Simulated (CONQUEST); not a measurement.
# AlAs (F-43m) in CONQUEST: notebook

The runs below take AlAs through single point, with RPBE, PBEsol.

All numbers are computed with CONQUEST 1.3; they aren't measurements. Logs are shortened: lines on timing, memory, paths and dates and some standing lists are left out, and cuts for length are marked.

**What was measured.**

A printed reference work, data compilation reports, for a bulk crystal of AlAs at 4 K: band gap 2.229 ± 0.001 eV (an exciton energy, a little under the gap).

The results are compared with them further down.

### Step 1. The crystal as given

Symmetry: F-43m, No. 216, cubic system. The conventional cell has a = 5.661 Å, b = 5.661 Å, c = 5.661 Å, α = 90.00°, β = 90.00°, γ = 90.00°. As (site symmetry -43m) is surrounded by 4 Al at 2.45 Å. Al (site symmetry -43m) has 4 As at 2.45 Å as nearest neighbours.

### Step 2. Single point, RPBE, collinear spin, ferrimagnetic start

The input, Conquest_input:

```
IO.Title AlAs
IO.Coordinates coords.dat
IO.FractionalAtomicCoords T
IO.Iprint 2
IO.Iprint_init 1
General.NumberOfSpecies 3
General.PseudopotentialType hamann
General.FunctionalType 103
General.DifferentFunctional T
AtomMove.TypeOfRun static
AtomMove.FullStress T
Grid.GridCutoff 120
DM.SolutionMethod diagon
Diag.MPMesh T
Diag.GammaCentred T
Diag.MPMeshX 6
Diag.MPMeshY 6
Diag.MPMeshZ 4
Diag.kT 0.00099223
minE.SCTolerance 1e-6
SC.MaxIters 100
IO.AtomChargeOutput T
Spin.SpinPolarised T
Spin.FixSpin F
SC.LinearMixingFactor 0.3
SC.MaxPulay 8
IO.DumpChargeDensity T
IO.DumpTotPot T
%block ChemicalSpeciesLabel
1 74.920 As_1
2 74.920 As_2
3 26.980 Al
%endblock
%block As_1
Atom.SpinNeUp 7.7500
Atom.SpinNeDn 7.2500
%endblock
%block As_2
Atom.SpinNeUp 7.3750
Atom.SpinNeDn 7.6250
%endblock
%block Al
Atom.SpinNeUp 1.5000
Atom.SpinNeDn 1.5000
%endblock
```

The input, coords.dat:

```
    7.5641769610     0.0000000000     0.0000000000
    0.0000000000     7.5641769610     0.0000000000
    0.0000000000     0.0000000000    10.6973616463
4
  0.0000000000   0.5000000000   0.2500000000 1 T T T
  0.5000000000   0.0000000000   0.7500000000 2 T T T
  0.0000000000   0.0000000000   0.0000000000 3 T T T
  0.5000000000   0.5000000000   0.5000000000 3 T T T
```

Potentials or basis: PseudoDojo NC PBEsol, DZP, grid cutoff 120 Ha.

Started as:

```bash
Conquest
```

Output:

```text
Simulation cell dimensions:     7.5642 a0 x     7.5642 a0 x    10.6974 a0

      Atomic coordinates (a0)
         Atom         X         Y         Z  Species
            1    0.0000    3.7821    2.6743        1
            2    3.7821    0.0000    8.0230        2
            3    0.0000    0.0000    0.0000        3
            4    3.7821    3.7821    5.3487        3

         Monkhorst-Pack mesh:   6 x   6 x   4 gamma-centred
        This calculation includes non-local pseudopotentials,
         with a maximum core radius of      8.23709393

    Job title: AlAs
    Job to be run: static calculation

    Ground state search:
      Support functions represented with PAO basis
      1:1 PAO to SF mapping
      Spin-polarised electrons; population difference free
      Solving for the K matrix using diagonalisation
      Using Fermi-Dirac smearing

    Integration grid size:     40 x   40 x   60

    Integration grid spacing:  0.189 a0 x 0.189 a0 x 0.178 a0

    Number of species:  3
    --------------------------------------------------------
    |   #  mass (au)  Charge (e)  SF Rad (a0)  NSF  Label  |
    --------------------------------------------------------
    |   1     74.920      15.000        7.186   18  As_1   |
    |   2     74.920      15.000        7.186   18  As_2   |
    |   3     26.980       3.000        8.510   13  Al     |
    --------------------------------------------------------
          SCF tolerance:                 0.00000100
          SCF iterations:               100

    The functional used will be GGA RPBE99

           radial cut-off to be used is taken to be max PAO cut-off radius for this species:    6.879799

           greatest ang. mom. for making density from PAOs:  2

           radial cut-off to be used is taken to be max PAO cut-off radius for this species:    6.879799

           greatest ang. mom. for making density from PAOs:  2

           radial cut-off to be used is taken to be max PAO cut-off radius for this species:    8.237094

           greatest ang. mom. for making density from PAOs:  2
    Minimum blocs/proc is     1500. Maximum blocs/proc is     1500
    set_atom_dens: In set_atomic_density, electrons (spin=1):      18.125000000000
    set_atom_dens: In set_atomic_density, electrons (spin=2):      17.875000000000
 matrix_size & matrix_size_padH =           62          62

    Screened ion int: energy:    -165.291561383818 Ha

    new_SC_potl: Starting.  Tolerance:  0.10000E-05

    PulayMixSC: Starting Pulay mixing, A_up =  0.300 A_dn =  0.300
    PulayMixSC: Spin populations are to be relaxed.
          Harris-Foulkes Energy            :      -217.152617879592071 Ha
          (TS=0 as O(N) or entropic contribution is negligible)
          DFT Total Energy                 :      -217.144565186895136 Ha
          Total number of electrons        :        35.999999999999915
          Number of electrons spin up      :        18.125000000000558
          Number of electrons spin down    :        17.874999999999361
          Spin polarisation (NeUP - NeDN)  :         0.250000000001197
    PulayMixSC: Pulay iteration     1 residual:              0.36440E-02
          Harris-Foulkes Energy            :      -217.149093697933267 Ha
          (TS=0 as O(N) or entropic contribution is negligible)
          DFT Total Energy                 :      -217.148006466427262 Ha
          Total number of electrons        :        36.000016494241123
          Number of electrons spin up      :        18.087508241882645
          Number of electrons spin down    :        17.912508252358482
          Spin polarisation (NeUP - NeDN)  :         0.174999989524164
    PulayMixSC: Pulay iteration     2 residual:              0.24966E-02
          Harris-Foulkes Energy            :      -217.149128060571229 Ha
          (TS=0 as O(N) or entropic contribution is negligible)
          DFT Total Energy                 :      -217.148512210287151 Ha
          Total number of electrons        :        36.000051026126968
          Number of electrons spin up      :        18.009464202771376
          Number of electrons spin down    :        17.990586823355592
          Spin polarisation (NeUP - NeDN)  :         0.018877379415784
    PulayMixSC: Pulay iteration     3 residual:              0.40189E-03
          Harris-Foulkes Energy            :      -217.148843141269367 Ha
          (TS=0 as O(N) or entropic contribution is negligible)
          DFT Total Energy                 :      -217.148840946074841 Ha
          Total number of electrons        :        36.000055062473649
          Number of electrons spin up      :        18.000176902554582
          Number of electrons spin down    :        17.999878159919071
          Spin polarisation (NeUP - NeDN)  :         0.000298742635511
    PulayMixSC: Pulay iteration     4 residual:              0.70734E-04
          Harris-Foulkes Energy            :      -217.148846452212496 Ha
          (TS=0 as O(N) or entropic contribution is negligible)
          DFT Total Energy                 :      -217.148838230385081 Ha
          Total number of electrons        :        36.000054918981917
          Number of electrons spin up      :        17.999982116355067
          Number of electrons spin down    :        18.000072802626850
          Spin polarisation (NeUP - NeDN)  :        -0.000090686271783
    PulayMixSC: Pulay iteration     5 residual:              0.31273E-04
          Harris-Foulkes Energy            :      -217.148842256846024 Ha
          (TS=0 as O(N) or entropic contribution is negligible)
          DFT Total Energy                 :      -217.148842356915395 Ha
          Total number of electrons        :        36.000054918259309
          Number of electrons spin up      :        17.999944673246755
          Number of electrons spin down    :        18.000110245012554
          Spin polarisation (NeUP - NeDN)  :        -0.000165571765798
    PulayMixSC: Pulay iteration     6 residual:              0.61553E-05
          Harris-Foulkes Energy            :      -217.148842399251350 Ha
          (TS=0 as O(N) or entropic contribution is negligible)
          DFT Total Energy                 :      -217.148842398810132 Ha
          Total number of electrons        :        36.000054841593510
          Number of electrons spin up      :        18.000038605215863
          Number of electrons spin down    :        18.000016236377643
          Spin polarisation (NeUP - NeDN)  :         0.000022368838220
    PulayMixSC: Pulay iteration     7 residual:              0.62045E-06
    PulayMixSC: Reached SCF tolerance of  0.62045E-06 after      7 iterations
      | Number of electrons (u/d)=        18.000039       18.000016
      |* band energy as 2Tr[K.H] =       -35.729124002179489 Ha
      |  screened ion-ion energy =      -165.291561383817822 Ha
      |  Ha correction           =        -0.585516932545864 Ha
      |  XC correction           =       -15.542626673426817 Ha
      |* Harris-Foulkes energy   =      -217.148842399251350 Ha
      |* DFT total energy        =      -217.148842398810132 Ha
      |  estimated accuracy      =        -0.000000000441219 Ha

    force: Forces on atoms (Ha/a0)
    force:  Atom   X              Y              Z
    force:     1  -0.0000000000  -0.0000000000  -0.0000000000
    force:     2  -0.0000000000   0.0000000000  -0.0000000000
    force:     3   0.0000000000  -0.0000000000   0.0000005232
    force:     4   0.0000000000   0.0000000000  -0.0000005232

    force: Maximum force :        0.00000052(Ha/a0) on atom         4 in z direction
    force: Force Residual:        0.00000037 Ha/a0
    force: Total stress:         -4.29405078     0.00000000    -0.00000000 GPa
                             0.00000000    -4.29405078    -0.00000000
                             0.00000000    -0.00000000    -4.01624462
    force: Average pressure:      4.20144873 GPa

    force: Finished force
    get_E_and_F: Change in energy during last step of electronic optimisation: -0.14241E-06

    BIBLIOGRAPHY: Please consider citing the following references in the conquest.bib file

    CONQUEST:         Bowler2002pt, Miyazaki2004, Nakata2020
    Basis:            Bowler2019
    DM:               Bowler:2006xr
    Pseudopotentials: Hamann2013, Bowler2019
    XC functional:    Hammer1999

    Warnings written to file Conquest_warnings; please check
```

Wall time 90 s (1 thread of Intel Xeon 6975P-C (Granite Rapids), shared host); peak memory 0.97 GiB.

Results:

```
Free energy            : -5908.9210 eV
Pressure               : 4.2 GPa
Band gap on the k mesh : 1.44 eV
Net moment             : 0.00 μB per cell
Mulliken charges       : As -0.52; Al +0.52 e
```

Caveat: the potentials were made for another functional, which shifts forces and pressure; Mulliken charges move with the basis; the basis of atomic orbitals isn't converged, which shifts pressures, moduli and gaps.

### Step 3. Single point, PBEsol, collinear spin, antiferromagnetic start

Conquest_input, as its differences from that of step 2:

```diff
@@ -7,3 +7,3 @@
 General.PseudopotentialType hamann
-General.FunctionalType 103
+General.FunctionalType -116133
 General.DifferentFunctional T
@@ -11,3 +11,3 @@
 AtomMove.FullStress T
-Grid.GridCutoff 120
+Grid.GridCutoff 100
 DM.SolutionMethod diagon
@@ -18,3 +18,3 @@
 Diag.MPMeshZ 4
-Diag.kT 0.00099223
+Diag.kT 0.00367493
 minE.SCTolerance 1e-6
@@ -38,4 +38,4 @@
 %block As_2
-Atom.SpinNeUp 7.3750
-Atom.SpinNeDn 7.6250
+Atom.SpinNeUp 7.2500
+Atom.SpinNeDn 7.7500
 %endblock
```

coords.dat is that of step 2.

Potentials or basis: PseudoDojo NC LDA, SZ, grid cutoff 100 Ha.

Started as:

```bash
Conquest
```

Output:

```text
Simulation cell dimensions:     7.5642 a0 x     7.5642 a0 x    10.6974 a0

      Atomic coordinates (a0)
         Atom         X         Y         Z  Species
            1    0.0000    3.7821    2.6743        1
            2    3.7821    0.0000    8.0230        2
            3    0.0000    0.0000    0.0000        3
            4    3.7821    3.7821    5.3487        3

         Monkhorst-Pack mesh:   6 x   6 x   4 gamma-centred
        This calculation includes non-local pseudopotentials,
         with a maximum core radius of      8.23709393

    Job title: AlAs
    Job to be run: static calculation

    Ground state search:
      Support functions represented with PAO basis
      1:1 PAO to SF mapping
      Spin-polarised electrons; population difference free
      Solving for the K matrix using diagonalisation
      Using Fermi-Dirac smearing

    Integration grid size:     36 x   36 x   60

    Integration grid spacing:  0.210 a0 x 0.210 a0 x 0.178 a0

    Number of species:  3
    --------------------------------------------------------
    |   #  mass (au)  Charge (e)  SF Rad (a0)  NSF  Label  |
    --------------------------------------------------------
    |   1     74.920      15.000        7.144    9  As_1   |
    |   2     74.920      15.000        7.144    9  As_2   |
    |   3     26.980       3.000        8.615    4  Al     |
    --------------------------------------------------------
          SCF tolerance:                 0.00000100
          SCF iterations:               100

    LibXC version:  6. 2. 2
    Using the GGA functional Perdew, Burke & Ernzerhof SOL
    Using the GGA functional Perdew, Burke & Ernzerhof SOL

           radial cut-off to be used is taken to be max PAO cut-off radius for this species:    6.879799

           greatest ang. mom. for making density from PAOs:  2

           radial cut-off to be used is taken to be max PAO cut-off radius for this species:    6.879799

           greatest ang. mom. for making density from PAOs:  2

           radial cut-off to be used is taken to be max PAO cut-off radius for this species:    8.237094

           greatest ang. mom. for making density from PAOs:  1
    Minimum blocs/proc is     1215. Maximum blocs/proc is     1215
    set_atom_dens: In set_atomic_density, electrons (spin=1):      18.000000000000
    set_atom_dens: In set_atomic_density, electrons (spin=2):      18.000000000000
 matrix_size & matrix_size_padH =           26          26

    Screened ion int: energy:    -165.368905293985 Ha

    new_SC_potl: Starting.  Tolerance:  0.10000E-05

    PulayMixSC: Starting Pulay mixing, A_up =  0.300 A_dn =  0.300
    PulayMixSC: Spin populations are to be relaxed.
          Harris-Foulkes Energy            :      -216.855894985054562 Ha
          (TS=0 as O(N) or entropic contribution is negligible)
          DFT Total Energy                 :      -216.845246703266696 Ha
          Total number of electrons        :        35.999999999999488
          Number of electrons spin up      :        17.999999999999684
          Number of electrons spin down    :        17.999999999999801
          Spin polarisation (NeUP - NeDN)  :        -0.000000000000117
    PulayMixSC: Pulay iteration     1 residual:              0.39922E-02
          Harris-Foulkes Energy            :      -216.851473508727736 Ha
          GroundState Energy (E-(1/2)TS)   :      -216.851473525593377 Ha
          Free Energy (E-TS)               :      -216.851473542459047 Ha
          DFT Total Energy                 :      -216.850226074280357 Ha
          Total number of electrons        :        36.000005329946205
          Number of electrons spin up      :        18.000002664973092
          Number of electrons spin down    :        18.000002664973113
          Spin polarisation (NeUP - NeDN)  :        -0.000000000000021
    PulayMixSC: Pulay iteration     2 residual:              0.27311E-02
          Harris-Foulkes Energy            :      -216.851820971209719 Ha
          (TS=0 as O(N) or entropic contribution is negligible)
          DFT Total Energy                 :      -216.850748012277847 Ha
          Total number of electrons        :        36.000016235899935
          Number of electrons spin up      :        18.000008117949939
          Number of electrons spin down    :        18.000008117949996
          Spin polarisation (NeUP - NeDN)  :        -0.000000000000057
    PulayMixSC: Pulay iteration     3 residual:              0.48477E-03
          Harris-Foulkes Energy            :      -216.851293120121170 Ha
          (TS=0 as O(N) or entropic contribution is negligible)
          DFT Total Energy                 :      -216.851294812965250 Ha
          Total number of electrons        :        36.000016475122933
          Number of electrons spin up      :        18.000008237561442
          Number of electrons spin down    :        18.000008237561488
          Spin polarisation (NeUP - NeDN)  :        -0.000000000000046
    PulayMixSC: Pulay iteration     4 residual:              0.33997E-04
          Harris-Foulkes Energy            :      -216.851295778519898 Ha
          (TS=0 as O(N) or entropic contribution is negligible)
          DFT Total Energy                 :      -216.851295046219036 Ha
          Total number of electrons        :        36.000015934387520
          Number of electrons spin up      :        18.000007967193966
          Number of electrons spin down    :        18.000007967193554
          Spin polarisation (NeUP - NeDN)  :         0.000000000000412
    PulayMixSC: Pulay iteration     5 residual:              0.10985E-04
          Harris-Foulkes Energy            :      -216.851295462468272 Ha
          (TS=0 as O(N) or entropic contribution is negligible)
          DFT Total Energy                 :      -216.851295453946733 Ha
          Total number of electrons        :        36.000015838458381
          Number of electrons spin up      :        18.000007919229084
          Number of electrons spin down    :        18.000007919229297
          Spin polarisation (NeUP - NeDN)  :        -0.000000000000213
    PulayMixSC: Pulay iteration     6 residual:              0.14282E-05
          Harris-Foulkes Energy            :      -216.851295455522575 Ha
          (TS=0 as O(N) or entropic contribution is negligible)
          DFT Total Energy                 :      -216.851295455493755 Ha
          Total number of electrons        :        36.000015919656015
          Number of electrons spin up      :        18.000007959828171
          Number of electrons spin down    :        18.000007959827844
          Spin polarisation (NeUP - NeDN)  :         0.000000000000327
    PulayMixSC: Pulay iteration     7 residual:              0.99207E-07
    PulayMixSC: Reached SCF tolerance of  0.99207E-07 after      7 iterations
      | Number of electrons (u/d)=        18.000008       18.000008
      |* band energy as 2Tr[K.H] =       -36.145019127068913 Ha
      |  screened ion-ion energy =      -165.368905293985335 Ha
      |  Ha correction           =        -0.253689187330234 Ha
      |  XC correction           =       -15.083682879094257 Ha
      |* Harris-Foulkes energy   =      -216.851295455522575 Ha
      |* DFT total energy        =      -216.851295455493755 Ha
      |  estimated accuracy      =        -0.000000000028820 Ha

    force: Forces on atoms (Ha/a0)
    force:  Atom   X              Y              Z
    force:     1  -0.0000000000  -0.0000000000  -0.0000000000
    force:     2  -0.0000000000  -0.0000000000   0.0000000000
    force:     3   0.0000000000  -0.0000000000  -0.0000000000
    force:     4  -0.0000000000  -0.0000000000  -0.0000000000

    force: Maximum force :        0.00000000(Ha/a0) on atom         1 in z direction
    force: Force Residual:        0.00000000 Ha/a0
    force: Total stress:         -5.41456281     0.00000000     0.00000000 GPa
                             0.00000000    -5.41456281     0.00000000
                             0.00000000     0.00000000    -5.37518040
    force: Average pressure:      5.40143534 GPa

    force: Finished force
    get_E_and_F: Change in energy during last step of electronic optimisation:  0.69457E-08

    BIBLIOGRAPHY: Please consider citing the following references in the conquest.bib file

    CONQUEST:         Bowler2002pt, Miyazaki2004, Nakata2020
    Basis:            Bowler2019
    DM:               Bowler:2006xr
    Pseudopotentials: Hamann2013, Bowler2019
    XC references from LibXC:

    Warnings written to file Conquest_warnings; please check
```

It took 23 s on 1 thread of Intel Xeon Platinum 8488C (Sapphire Rapids), shared host; peak memory 0.34 GiB.

Results:

```yaml
Free_energy: -5900.8244 eV
Pressure: 5.4 GPa
Band_gap_on_the_k_mesh: 2.14 eV
Net_moment: 0.00 μB per cell
Mulliken_charges: As -0.39; Al +0.39 e
```

Caveat: the potentials were made for another functional, which shifts forces and pressure; the atomic basis is small; Mulliken charges move with the basis; the basis of atomic orbitals isn't converged, which shifts pressures, moduli and gaps. A k mesh can miss the band edges.

### Step 4. Comparison with measurements

Step 2. Measured gap of AlAs: 2.229 eV (an exciton energy, a little under the gap; 4 K; a printed reference work, data compilation). This calculation gives 1.44 eV (-0.79 eV). Spin-orbit coupling on As is left out. The value is that of RPBE in an atomic basis (PseudoDojo NC PBEsol, DZP, grid cutoff 120 Ha), whose error adds to the functional's, on a finite k mesh, which can miss the band edges, without temperature or zero-point motion. Semilocal functionals fall short of measured gaps as a rule.
